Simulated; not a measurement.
Rigid-band transport of added carriers in HgF (computed with an electronic-structure code)

Space group I4/mmm (No. 139), 4 atoms in the cell of the first input below: a = 6.031 Å, b = 6.031 Å, c = 6.031 Å, α = 144.66°, β = 144.66°, γ = 50.84°.

The structure is a measured one, not always of the ambient phase, with its volume kept and shape and atoms relaxed (pressure 0.3 GPa with this functional, without spin–orbit coupling). Functional: PBEsol.

Spin–orbit coupling is left out. Kohn–Sham gap between the band edges found on a fine mesh: 1.63 eV.

Band masses are left out, as an edge found on the mesh is not an exact extremum.

The states of the whole zone with their velocity products:

```yaml
crystal:
  lattice:
    - [-1.8304454619, 1.8304454619, 5.4473461783]
    - [1.8304454619, -1.8304454619, 5.4473461783]
    - [1.8304454619, 1.8304454619, -5.4473461783]
  atoms:
    - { symbol: Hg, position: [0.1158603033, 0.1158603033, 0.0] }
    - { symbol: Hg, position: [0.8841396967, 0.8841396967, 0.0] }
    - { symbol: F, position: [0.3116943293, 0.3116943293, 0.0] }
    - { symbol: F, position: [0.6883056707, 0.6883056707, 0.0] }
basis:
  ecutwfc: 420
  ecutrho_ratio: 4
kpoints:
  mp_grid: { grid: [14, 14, 14] }
hamiltonian:
  xc: pbesol
scf:
  occupations: { method: gaussian, width: 0.05 }
output:
  forces: true
  stress: true
  eigenvalues: true
  states_by_energy: { minimum_broadening: 0.05 }
```

```bash
dft run input.yaml --threads 4 --pin off --max-ram 9216MiB --backend cpu --events-out ev --progress --plain --runs-dir out
```

Time: 6 min on 4 threads of Arm Neoverse V2 (shared host), peak memory 1.9 GiB.

From that table, at a constant relaxation time τ with Fermi–Dirac weights and rigid bands:

```tsv
T (K)	doping (cm⁻³)	μ − E_F (eV)	σ_xx/τ (10²⁰/Ω m s)	S_xx (μV/K)	Lorenz (10⁻⁸ V²/K²)	ħω_p,xx (eV)
600	n 1e19	0.756	0.0026	-327	1.92	0.113
600	p 1e19	-0.551	0.000993	629	1.53	0.070
600	n 1e20	0.921	0.0263	-146	2.07	0.359
600	p 1e20	-0.672	0.00995	430	1.54	0.221
600	n 1e21	1.385	0.268	-39	2.38	1.146
600	p 1e21	-0.804	0.101	232	1.61	0.704
```

A solid of this composition melts, sublimes or decomposes by about 840 K (handbook value), so the run's rows at 900 K, above that, are left out.

Task: Which of the dopings listed at 600 K has the largest power factor S²σ/τ along x?

Result: n 1e19: 0.28, p 1e19: 0.39, n 1e20: 0.56, p 1e20: 1.8, n 1e21: 0.41, p 1e21: 5.4 (10¹¹ W/m K² s), so p 1e21 cm⁻³, if τ is the same for all. Along z the largest is 2.5, for n 1e20 cm⁻³, as the crystal conducts unlike along its axes.

Caveats: changes of phase at these temperatures weren't checked; no scattering is computed, and the gap isn't corrected; no spin-orbit coupling, which matters for these elements.

Hole doping wins along x through the Seebeck coefficient, not the conductivity. At every listed doping, electrons have the larger σ/τ, but holes have the larger |S|, which enters squared. At 1e21 cm⁻³ the holes still keep 232 μV/K and a Lorenz number of 1.61, close to the non-degenerate limit, whereas the electrons, at -39 μV/K and 2.38, are nearly metallic. This points to a much higher density of states at the valence edge, probably from weakly dispersing F 2p and Hg-based states, against a more dispersive conduction band of Hg 6s–6p character.

The electron power factor along x peaks at the middle doping, while that of the holes is still rising at the highest, so their optimum isn't bracketed. The reversal along z fits a crystal of linear F–Hg–Hg–F molecules aligned with that axis, whose frontier orbitals overlap differently end to end and side by side. Whether mercury(I) fluoride could host so many holes, rather than compensate them by defects or oxidation to mercury(II), remains open.
